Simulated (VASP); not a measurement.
The system is YC2.

```
CELL_PARAMETERS angstrom
-1.83855 1.83855 3.09410
1.83855 -1.83855 3.09410
1.83855 1.83855 -3.09410
ATOMIC_POSITIONS crystal
Y 0.00000 0.00000 0.00000
C 0.60490 0.60490 0.00000
C 0.39510 0.39510 0.00000
```

| Quantity | Value |
| --- | --- |
| Program | VASP 6.6.1 |
| Task | relaxation of cell and atoms |
| Functional | PBEsol |
| Potentials or basis | VASP PAW PBE potentials, release 64 (Y_sv, C) |
| Cutoff | 580 eV |
| k mesh | 10 × 10 × 10 |
| Occupations | gaussian, width 0.1 eV |
| Spin | no spin polarisation |

At the start: pressure -3.5 GPa; volume 13.95 Å³/atom.

How do energy, volume and symmetry change on relaxing?

Over 8 steps the energy falls by 6.3 meV/atom and the volume is 13.45 Å³/atom (-3.6 %); space group I4/mmm (No. 139, to 0.05 Å).

The path:
| step | energy change (eV) | largest force (eV/Å) | pressure (GPa) | volume (Å³) |
| --- | --- | --- | --- | --- |
| 1 | 0.0000 | 0.2721 | -3.49 | 41.84 |
| 2 | -0.0045 | 0.1313 | -3.59 | 41.65 |
| 3 | -0.0146 | 0.2850 | -1.91 | 40.96 |
| 4 | -0.0180 | 0.1075 | -0.02 | 40.39 |
| 5 | -0.0183 | 0.0254 | 0.15 | 40.36 |
| 6 | -0.0188 | 0.0692 | 0.23 | 40.33 |
| 7 | -0.0190 | 0.0510 | 0.13 | 40.33 |
| 8 | -0.0190 | 0.0107 | 0.02 | 40.34 |

Final structure:
```cif
data_structure
_symmetry_space_group_name_H-M 'P 1'
_symmetry_Int_Tables_number 1
_cell_length_a 4.0026
_cell_length_b 4.0026
_cell_length_c 4.0026
_cell_angle_alpha 126.216
_cell_angle_beta 126.216
_cell_angle_gamma 79.534
_cell_volume 40.34
loop_
_atom_site_label
_atom_site_type_symbol
_atom_site_fract_x
_atom_site_fract_y
_atom_site_fract_z
_atom_site_occupancy
Y1 Y 0.00000 0.00000 0.00000 1
C1 C 0.60575 0.60575 0.00000 1
C2 C 0.39425 0.39425 0.00000 1
```

Caveat: the PAW data sets were made with another functional, which shifts forces and pressure a little.

Timing: the PBEsol cell relaxation behind this (3 atoms in its input) needed 5.1 min on one MPI rank of AMD EPYC 9R45 (Zen 5). The host was shared, so the time is rough.
